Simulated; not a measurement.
## Cs3AlF6, single run

Input:

```yaml
crystal:
  lattice:
    - [0.0, 4.651988, 4.651988]
    - [4.651988, 0.0, 4.651988]
    - [4.651988, 4.651988, 0.0]
  atoms:
    - { symbol: Cs, position: [0.25, 0.25, 0.25] }
    - { symbol: Cs, position: [0.75, 0.75, 0.75] }
    - { symbol: Cs, position: [0.0, 0.0, 0.0] }
    - { symbol: Al, position: [0.5, 0.5, 0.5] }
    - { symbol: F, position: [0.3076, 0.6924, 0.3076] }
    - { symbol: F, position: [0.3076, 0.6924, 0.6924] }
    - { symbol: F, position: [0.6924, 0.3076, 0.6924] }
    - { symbol: F, position: [0.6924, 0.3076, 0.3076] }
    - { symbol: F, position: [0.3076, 0.3076, 0.6924] }
    - { symbol: F, position: [0.6924, 0.6924, 0.3076] }
  symmetry: { tolerance: 0.0003 }
kpoints:
  mp_grid: { grid: [4, 4, 4], shift: [0, 0, 0] }
magnetization:
  spin_polarized: false
scf:
  occupations: { method: fermi_dirac }
  mixing: { algorithm: anderson, beta: 0.05, ndim: 4 }
hamiltonian:
  pseudopotentials: { kind: paw }
  xc: r2scan
basis:
  ecutwfc: 500
output:
  forces: true
  stress: true
  eigenvalues: true
```

Run with:

```bash
dft run input.yaml --threads 1 --pin off --max-ram 2560MiB --backend cpu --events-out ev --progress --plain --runs-dir out
```

Origin of the cell: a database entry, scaled a little.

The smearing width isn't typed, so it takes its default of 0.1 eV.

Output (shortened):

```
Pseudopotentials: kind: paw
Pseudopotential: Cs, paw, valence charge 9, recommended cutoff 500 eV (meta_gga), Cs.paw
Pseudopotential: Al, paw, valence charge 3, recommended cutoff 500 eV (meta_gga), Al.paw
Pseudopotential: F, paw, valence charge 7, recommended cutoff 500 eV (meta_gga), F.paw
Functional definition: r2SCAN
  exchange = r2scan_x(k0 = k0, k1 = k1, a1 = a1)
  correlation = r2scan_c
Crystal: 10 atoms, lattice volume = 201.347 Å³
Basis set: ecut = 500 eV, 5029 PW (Γ), exchange–correlation on 192×192×192 points (64 copies of the dense FFT grid, shifted against one another)
Bands: 46, of which v1, the nominal top of the filled ones, is band 36 counted from 1 (35 counted from 0)
Symmetry: 48 space group operations
[… 11 lines left out …]
Initial density: superposition of atomic densities (neutral atoms: chi_scale 0, normalization atom), corrected by the library's trained network
Functional: x = r2scan, c = r2scan; τ floored in thin density (d = 2e-4 eV/Å³)
SCF iter   1: F=—  HF=-22473.122764 eV  Δρ=7.31e-3  dr2=1.09e-1  dr2_τ=2.54e-1
SCF iter   2: F=—  HF=-22473.376709 eV  Δρ=7.14e-3  dr2=1.07e-1  dr2_τ=3.43e-3  defer=18  κ⁻¹=1.0e0(r=1)
SCF iter   3: F=—  HF=-22473.359826 eV  Δρ=5.00e-3  dr2=5.51e-2  dr2_τ=2.45e-3  defer=10  κ⁻¹=3.5e-2(r=2)
SCF iter   4: F=—  HF=-22473.346232 eV  Δρ=3.52e-3  dr2=8.49e-3  dr2_τ=1.56e-3  defer=10  κ⁻¹=2.5e-4(r=3)
SCF iter   5: F=—  HF=-22473.345905 eV  Δρ=2.98e-3  dr2=7.23e-3  dr2_τ=1.14e-3  defer=10  κ⁻¹=3.7e-4(r=3)
SCF iter   6: F=—  HF=-22473.343403 eV  Δρ=1.28e-3  dr2=1.17e-3  dr2_τ=2.47e-4  defer=2  κ⁻¹=3.6e-4(r=3)
SCF iter   7: F=—  HF=-22473.343054 eV  Δρ=3.55e-4  dr2=1.88e-4  dr2_τ=3.87e-5  defer=2  κ⁻¹=9.5e-5(r=3)
SCF iter   8: F=—  HF=-22473.343029 eV  Δρ=2.81e-4  dr2=1.27e-4  dr2_τ=2.17e-5  defer=2  κ⁻¹=6.2e-4(r=3)
SCF iter   9: F=—  HF=-22473.343011 eV  Δρ=6.27e-5  dr2=3.64e-6  dr2_τ=1.21e-6  defer=2  κ⁻¹=8.1e-4(r=3)
SCF iter  10: F=—  HF=-22473.342899 eV  Δρ=5.58e-5  dr2=3.04e-6  dr2_τ=1.10e-6  defer=2  κ⁻¹=4.5e-4(r=3)
SCF iter  11: F=—  HF=-22473.342900 eV  Δρ=4.69e-5  dr2=2.69e-6  dr2_τ=7.92e-7  defer=2  κ⁻¹=3.5e-5(r=3)
SCF iter  12: F=—  HF=-22473.342900 eV  Δρ=2.98e-5  dr2=1.29e-6  dr2_τ=2.86e-7  defer=2  κ⁻¹=5.1e-3(r=3)
SCF iter  13: F=-22473.342901 eV  HF=-22473.342901 eV  Δρ=9.15e-6  dr2=6.65e-8  dr2_τ=3.03e-8
SCF 1 converged in 13 iterations: F = -22473.342901 eV  dr2 = 6.65e-8
SCF converged after 13 iterations
Stability not checked: this state was not tested for a lower state beside it, because the mixer in use, unlike msr1, does not test its closes by its own steps (another_mixer; see scf.mixing.algorithm and scf.lower_state_search)
Free energy (F): -22473.342901 eV
Harris-Foulkes:  -22473.342901 eV  (|F-HF|=9.78e-8)
Internal energy: -22473.342901 eV  (E = F + TS)
E sigma→0 (E₀):  -22473.342901 eV
Fermi energy:    5.901597 eV
--- Per-component energies (eV) ---
  E_band       = -351.698681
  E_kinetic    = 1714.498001
  E_local      = -4952.397598  (includes V_loc(G=0)·N_el)
  E_nonlocal   = 532.974591
  E_hartree    = 1956.632242
  E_xc         = -1008.046881
  E_vxc        = -1153.911614  (∫ρ·V_xc dr)
  E_paw        = -16971.981811  (= ΣΔE_a)
  E_vpaw       = -480.047868  (= ΣTr[D̂ρ^β])
  E_aug_tail   = 0.006467  (compensation charges beyond the density's cutoff)
  E_vtau       = 73.919186  (kinetic-family band-sum trace: ∫τ·v_τ [+ j·A + Jᵃ·Aᵃ] dr)
  E_ewald      = -3744.929093
  E_core_change = -0.098820  (= ΣΔE_core)
  E_smearing   = -0.000000  (= −TS)
  Σ components = -22473.342901   (vs F -22473.342901, Δ=0.00e0)
--- Forces (eV/Å), atoms counted from 1 ---
  atom   1  Cs    -0.000000    -0.000000     0.000000
  atom   2  Cs     0.000000     0.000000    -0.000000
  atom   3  Cs    -0.000000     0.000000     0.000000
  atom   4  Al    -0.000000     0.000000    -0.000000
  atom   5  F      0.000000    -0.686032     0.000000
  atom   6  F      0.686032     0.000000     0.000000
  atom   7  F     -0.000000     0.686032     0.000000
  atom   8  F     -0.686032    -0.000000     0.000000
  atom   9  F      0.000000    -0.000000    -0.686032
  atom  10  F      0.000000    -0.000000     0.686032
  max |Σ_I F_I| component: 2.22e-16 eV/Å
--- Stress (GPa, compression-positive) ---
        0.837582       0.000000      -0.000000
       -0.000000       0.837582       0.000000
        0.000000       0.000000       0.837582
  P = ⅓ Tr σ = 0.8376 GPa (8.376 kbar)
```

Time: 16 s on 1 thread of Arm Neoverse V1, with other jobs on the host, peak memory 0.91 GiB, from the program's own first density.
